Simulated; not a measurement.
Input and command of a calculation (plane waves; scalar-relativistic PAW potentials unless the input names others):

```yaml
crystal:
  lattice:
    - [0.0, -3.0548217119, 3.0548217119]
    - [3.0548217119, -3.0548217119, 0.0]
    - [3.0548217119, 0.0, 3.0548217119]
  atoms:
    - { symbol: Rh, position: [0.0, 0.0, 0.0] }
    - { symbol: Rh, position: [0.25, 0.25, 0.25] }
    - { symbol: Pd, position: [0.5, 0.5, 0.5] }
    - { symbol: Pd, position: [0.75, 0.75, 0.75] }
basis:
  ecutwfc: 420
kpoints:
  mp_grid: { grid: [0, 12, 12] }
hamiltonian:
  xc: pbesol
scf:
  occupations: { method: gaussian, width: 0.1 }
  max_iter: 80
output:
  forces: true
  eigenvalues: true
  stress: true
```

```bash
dft run input.yaml --threads 1 --pin off --max-ram 2560MiB --backend cpu --events-out ev --progress --plain --runs-dir out
```

Task: Will this input run?

Result: The program refuses it, because of a mesh with a zero (kpoints.mp_grid.grid: [12, 12, 12] → [0, 12, 12]). With the sound run's settings it is accepted.

Abridged log:
```
Error: invalid value for `kpoints.mp_grid.grid`: each dimension must be in 1..=255
```